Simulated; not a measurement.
A run of the program is set up as follows.

input.yaml

```yaml
crystal:
  lattice:
    - [3.5098476785, 0.0, 0.0]
    - [-1.7549238393, 3.039617253, 0.0]
    - [0.0, 0.0, 6.59959885]
  atoms:
    - { symbol: Ta, position: [0.0, 0.0, 0.0] }
    - { symbol: Se, position: [0.3333333333, 0.6666666667, 0.24660727] }
    - { symbol: Se, position: [0.6666666667, 0.3333333333, 0.75339273] }
hamiltonian:
  xc: pbesol
  pseudopotentials: { kind: paw_fr }
magnetization:
  noncollinear: true
  spin_orbit: true
kpoints:
  mp_grid: { grid: [7, 7, 3] }
  band_path:
    path:
      - [[0.0, 0.0, 0.0], [0.5, 0.0, 0.0], [0.3333333333, 0.3333333333, 0.0], [0.0, 0.0, 0.0], [0.0, 0.0, 0.5], [0.5, 0.0, 0.5], [0.3333333333, 0.3333333333, 0.5], [0.0, 0.0, 0.5]]
      - [[0.5, 0.0, 0.5], [0.5, 0.0, 0.0]]
      - [[0.3333333333, 0.3333333333, 0.0], [0.3333333333, 0.3333333333, 0.5]]
    npoints: 14
scf:
  occupations: { method: fermi_dirac, width: 0.05 }
  n_extra_bands: 7
output:
  forces: true
  stress: true
  eigenvalues: true
  fatbands: true
```

Potentials or basis: built-in PAW.

The run is started by

```console
$ dft run input.yaml --threads 2 --pin off --max-ram 5632MiB --backend cpu --events-out ev --progress --plain --runs-dir out
```

(1) Predict the pressure.

(2) What does it give for the largest force?

Results:

(1) -2.7 GPa.

(2) 0.044 eV/Å.

Caveat: this functional lacks dispersion, which binds the layers, so the pressure and a relaxed spacing across them are unreliable; the PAW data sets come from PBE, with cores solved anew for the run's functional, which leaves a small shift of forces and pressure.

Timing: a run of the PBEsol band structure with spin-orbit coupling behind this (3 atoms in its input) took 54 s of wall time on 2 threads of Arm Neoverse V2, with a peak memory of 0.73 GiB. The host was shared, and the program was a development build.
